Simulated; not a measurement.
BP (P6_3mc) from a database structure, relaxed with r2SCAN, was run under altered settings. All numbers are computed, without spin polarisation but where a row says otherwise.

```yaml
crystal:
  lattice:
    - [3.19082, 0.00000, 0.00000]
    - [-1.59541, 2.76333, 0.00000]
    - [0.00000, 0.00000, 5.29537]
  atoms:
    - { symbol: B, position: [0.66667, 0.33333, 0.50043] }
    - { symbol: B, position: [0.33333, 0.66667, 0.00043] }
    - { symbol: P, position: [0.66667, 0.33333, 0.87457] }
    - { symbol: P, position: [0.33333, 0.66667, 0.37457] }
```

The base run's other keys:
```yaml
kpoints:
  mp_grid: { grid: [6, 6, 2] }
hamiltonian:
  xc: hse06
scf:
  occupations: { method: fixed }
  n_extra_bands: 5
```

It takes 13 iterations with 917 plane waves at 420 eV and 14 k points, and leaves a mean stress of -1.25 GPa. The gap over this mesh is 1.710 eV. It ran on 4 threads of Arm Neoverse N1 (shared host).

Outcomes, with energy and stress as changes against the base:
```tsv
setting	outcome	ΔF (meV/atom)	Δ mean stress (GPa)	gap on the mesh (eV)	iterations	wall time
PBE hybrid, exx coeff 0.2, unscreened	converged	–	+0.4	2.131	12	8.6 s
PBE hybrid, exx coeff 0.3, omega 0.2078 1/Å	converged	–	-0.5	1.853	13	9.1 s
hamiltonian.xc: r2scan50 (cutoff then 500 eV)	converged	–	-2.6	3.819	15	15 s
scf.occupations: gaussian 0.2	converged	0.0	0.0	1.710	13	8.9 s
```
A dash marks a value that wasn't obtained or can't be compared. Stress is positive in compression. The base took 9.1 s. The base's mesh is coarse for a hybrid, so its own values aren't converged.

- PBE hybrid, exx coeff 0.2, unscreened. That is 20 % exact exchange, at all ranges, against HSE06's 25 % screened at 0.208 1/Å. The mean stress moves by +0.4 GPa and the gap on the mesh by +0.420 eV (to 2.131). Totals of different functionals aren't comparable.
- PBE hybrid, exx coeff 0.3, omega 0.2078 1/Å. That is 30 % exact exchange, screened with ω = 0.2078 1/Å, against HSE06's 25 % screened at 0.208 1/Å. The mean stress moves by -0.5 GPa and the gap on the mesh by +0.143 eV (to 1.853). Totals of different functionals aren't comparable. The program warns that on this mesh the truncation of the exchange isn't bounded, so part of the change can be an error of the mesh.
- hamiltonian.xc: r2scan50. The cutoff follows the functional, from 420 to 500 eV. The mean stress moves by -2.6 GPa and the gap on the mesh by +2.109 eV (to 3.819). It's another functional on the same cell, so totals aren't comparable.

Within 1 meV an atom, 0.1 GPa and 0.005 eV of the base stay: scf.occupations: gaussian 0.2.

The program warns that its thresholds are loose for a hybrid's stress.

The meshes of the hybrids are coarse, so their gaps aren't converged to the digits shown.
